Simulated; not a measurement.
C with nitrogen replacing C: Gradients around a point defect

Defect: nitrogen replacing C, cell charge +1, 36 atoms; a supercell of C (space group P6_3mc) built from a COD entry, with the ions relaxed around the defect (PBE).

```
CELL_PARAMETERS angstrom
7.41000 0.00000 0.00000
-3.70500 6.41725 0.00000
0.00000 0.00000 6.79000
ATOMIC_POSITIONS crystal
C 0.00086 0.00173 0.00213
C 0.00086 0.33247 0.00213
C 0.99962 0.66647 0.00211
C 0.33342 0.99992 0.00213
C 0.33160 0.33247 0.00213
C 0.33342 0.66683 0.00213
C 0.66650 0.99992 0.00213
C 0.66686 0.33372 0.00211
C 0.66686 0.66647 0.00211
C 0.99997 0.99995 0.50293
C 0.99997 0.33336 0.50293
C 0.99998 0.66666 0.50292
C 0.33336 0.99997 0.50292
C 0.33339 0.33336 0.50293
C 0.33336 0.66672 0.50292
C 0.66661 0.99997 0.50292
C 0.66668 0.33335 0.50292
C 0.66668 0.66666 0.50292
N 0.11111 0.22222 0.00218
C 0.11168 0.55482 0.00208
C 0.11168 0.89020 0.00208
C 0.44314 0.22165 0.00208
C 0.44314 0.55482 0.00208
C 0.44444 0.88889 0.00212
C 0.77851 0.22165 0.00208
C 0.77778 0.55556 0.00207
C 0.77851 0.89020 0.00208
C 0.22225 0.11108 0.50287
C 0.22225 0.44450 0.50287
C 0.22223 0.77778 0.50286
C 0.55555 0.11111 0.50286
C 0.55563 0.44448 0.50286
C 0.55555 0.77778 0.50286
C 0.88883 0.11108 0.50287
C 0.88885 0.44448 0.50286
C 0.88885 0.77770 0.50286
```

Atom numbers follow the list; atoms alike are taken as one site, whose name carries the number of the first.

The defect sits at fractional position (0.1111, 0.2222, 0.0022).

Method: Kohn–Sham DFT, PBE, plane waves and PAW, scalar-relativistic, 420 eV cutoff, Γ-centred 3×3×3 k-points, Fermi–Dirac smearing 0.01 eV, cell charge +1.

C_Q = eQV_zz/h, which is 24.18 MHz for Q = 1 b and V_zz = 10²¹ V/m²; η = (V_xx − V_yy)/V_zz.

Moments used: Q(14N) = 20.44 mb. A dash for C_Q marks nuclei without such a moment.

Task: List the sites by distance from the defect with their parameters.

Result: The run is not spin-polarised.

```tsv
site	atoms alike	distance (Å)	V_zz (10²¹ V/m²)	η	C_Q (MHz)
N	1	0.00	-4.64	0.00	-2.29
C1	3	1.41	-2.71	0.29	–
C20	6	2.46	1.77	0.39	–
C4	3	2.85	2.77	0.01	–
C10	3	3.68	2.53	0.01	–
C28	3	3.68	2.55	0.01	–
C30	3	5.07	2.59	0.00	–
```

The nearest sites are listed, then the nearest (where missing) and the farthest of each element: 7 of 13 sites, with |V_zz| up to 2.58 on the others.

In the pure host the sites of C aren't cubic and carry a gradient already, which isn't given here, so their values aren't the defect's effect alone.

The impurity has 3 C at 1.41 Å.

The defect repeats with the cell of 36 atoms, so it feels its images. C10, C28 and C30 lie about as near to a second image as to the first, so V_zz and η there (zeros too) aren't those beside a lone defect. The relaxation keeps the site symmetry 3m of the start, so the impurity can move only along its axis; a start off the site could end lower. A uniform background compensates the cell's charge.

Run time: the run behind this (36 atoms in its input) took 91 s on one thread of Arm Neoverse V2. Launch command: `dft run input.yaml --threads 1 --pin off --max-ram 2560MiB --backend cpu --events-out ev --progress --plain --runs-dir out`. The machine was shared, so the time is rough. The program was a development build.
